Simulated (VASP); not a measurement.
Wanted: the native input for a VASP 6.6.1 run.

```
Task                   : single point
Functional             : PBE
Potentials or basis    : VASP PAW PBE potentials, release 64 (Hf_pv, Si)
Cutoff                 : 520 eV
k mesh                 : 4 × 4 × 6
Occupations            : gaussian, width 0.1 eV
Spin                   : no spin polarisation
Dipole correction      : no
Further INCAR settings : ALGO = Fast; EDIFF = 1e-06; NBANDS = 49
```

The structure of Hf3Si2 lies in POSCAR:

```
Hf3Si2
1.0
    6.9898519500      0.0000000000      0.0000000000
    0.0000000000      6.9898519500      0.0000000000
    0.0000000000      0.0000000000      3.6632840600
Hf Si
6 4
Direct
    0.6732293400      0.8267706600      0.5000000000
    0.8267706600      0.3267706600      0.5000000000
    0.3267706600      0.1732293400      0.5000000000
    0.1732293400      0.6732293400      0.5000000000
    0.5000000000      0.5000000000      0.0000000000
    0.0000000000      0.0000000000      0.0000000000
    0.6236027500      0.1236027500      0.0000000000
    0.8763972500      0.6236027500      0.0000000000
    0.1236027500      0.3763972500      0.0000000000
    0.3763972500      0.8763972500      0.0000000000
```

The cell comes from a database or a generator and needn't be the stable form of this composition.

These files were run (other wordings do the same):

INCAR

```
SYSTEM = Hf3Si2
PREC = Accurate
ENCUT = 520
EDIFF = 1E-6
ISMEAR = 0
SIGMA = 0.1
LREAL = .FALSE.
LASPH = .TRUE.
NELM = 100
ALGO = Fast
ISIF = 2
LWAVE = .FALSE.
LCHARG = .FALSE.
GGA = PE
NBANDS = 49
```

KPOINTS

```
regular mesh
0
G
  4 4 6
  0 0 0
```

Potentials or basis: VASP PAW PBE potentials, release 64 (Hf_pv, Si).

The run is started by

```sh
$ cat potpaw_PBE.64/Hf_pv/POTCAR potpaw_PBE.64/Si/POTCAR > POTCAR
$ mpirun -np 1 vasp_std > vasp.out
```

It gave:

| Quantity | Value |
| --- | --- |
| Pressure | 1.8 GPa |
| Largest force | 0.044 eV/Å |
| Band gap on the k mesh | none (metal or under the smearing width) |

Run time: 3.4 min on 1 thread of AMD EPYC 7R13 Processor (Zen 3), with other jobs on the host, peak memory 0.32 GiB.
